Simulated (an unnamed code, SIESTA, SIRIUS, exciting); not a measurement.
**TiRh: programs and potentials compared**

```xyz
2
Lattice="3.1152 0.0000 0.0000 0.0000 3.1152 0.0000 0.0000 0.0000 3.1152" Properties=species:S:1:pos:R:3 pbc="T T T"
Rh    0.0000    0.0000    0.0000
Ti    1.5576    1.5576    1.5576
```

The cell comes from a database or a generator and needn't be the stable form of this composition.

Alike in all runs: task equation of state; functional PBEsol; k mesh 9 × 9 × 9; occupations fermi-dirac, width 0.05 eV; no spin polarisation; no spin-orbit coupling.

| program and potentials | plane-wave cutoff (eV) | notes | equilibrium volume (Å³/atom) | bulk modulus (GPa) |
| --- | --- | --- | --- | --- |
| SIRIUS, all-electron FP-LAPW, apw+lo standard | - | - | 14.48 | 204.6 |
| SIRIUS, PseudoDojo 0.4.1 PBEsol standard (scalar relativistic) | 1202 | - | 14.50 | 207.6 |
| unnamed code, all-electron LAPW, scalar-relativistic | - | - | 14.49 | 207.5 |
| SIESTA, files PseudoDojo sr-pbesol-0.4.1-standard, DZP (energy shift 0.003 Ry; two zetas on semicore shells) | - | atomic basis | 14.56 | 212.8 |
| exciting, all-electron LAPW+lo, shipped species files, valence relativity iora* | - | - | 14.51 | 206.3 |

The equilibrium volume spans 14.48 (SIRIUS, all-electron FP-LAPW, apw+lo standard) to 14.56 Å³/atom (SIESTA, files PseudoDojo sr-pbesol-0.4.1-standard, DZP (energy shift 0.003 Ry; two zetas on semicore shells)), with all-electron results at 14.48 to 14.51. The bulk modulus spans 204.6 (SIRIUS, all-electron FP-LAPW, apw+lo standard) to 212.8 GPa (SIESTA, files PseudoDojo sr-pbesol-0.4.1-standard, DZP (energy shift 0.003 Ry; two zetas on semicore shells)), with all-electron results at 204.6 to 207.5. Rows in atomic bases carry the error of their basis and grid, which can be large. For a metal such a mesh isn't converged, which the comparison doesn't need.

Differences between rows come from potentials, basis sets and numerical settings, since the functional is the same but for its coding. Runs on potential files found faulty are left out.

The plane-wave pseudopotential result lies very close to the all-electron ones, so the frozen cores and pseudised d states of Ti and Rh seem to cost little for this compound near equilibrium. The same potentials in the SIESTA basis give both the largest volume, 14.56 Å³/atom, and the highest bulk modulus, 212.8 GPa. A real weakening of the bonds would normally expand and soften the lattice together, so this pairing points to the numerical representation, probably the limited flexibility of the localised orbitals as the volume changes, rather than to the potentials.

The considerable stiffness common to all rows fits the bonding expected between an early and a late transition metal. Ti and Rh d states hybridise strongly, and the combined electron count fills mainly bonding states while leaving many antibonding ones empty. Resistance to uniform compression says nothing, however, about resistance to shear, which matters in a family of alloys known for martensitic distortions of the CsCl-type structure.

Wall-clock times with 2 atoms in the input, where recorded: PBEsol equation of state in the unnamed code, 87 s on one thread of Arm Neoverse V1. The times give a sense of scale. The hosts were shared, so the times are rough. The unnamed code was a development build.
